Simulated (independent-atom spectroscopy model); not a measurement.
# EuCd₂As₂: microprobe k-ratios

Material: EuCd₂As₂, density 6.943 g/cm³ (from a DFT-relaxed cell). k-ratios are calculated against notional pure-element standards by Monte Carlo with 8000 tracks; absorption is included, secondary fluorescence is not, and H to Be give no line.

Beam 15 keV at normal incidence, take-off angle 40°.

| line | mass share (%) | k-ratio | k / mass fraction | escaping fraction | mean depth (nm) |
| --- | --- | --- | --- | --- | --- |
| Eu Lα | 28.9 | 0.266 | 0.92 | 0.93 | 190 |
| Cd Lα | 42.7 | 0.394 | 0.92 | 0.83 | 230 |
| As Lα | 28.5 | 0.172 | 0.60 | 0.42 | 260 |

Run: 0.69 s of CPU time on 1 thread of Intel(R) Xeon(R) Processor @ 2.60GHz (shared host), peak memory 0.87 GiB. The time includes the standards where they had not yet been cached.
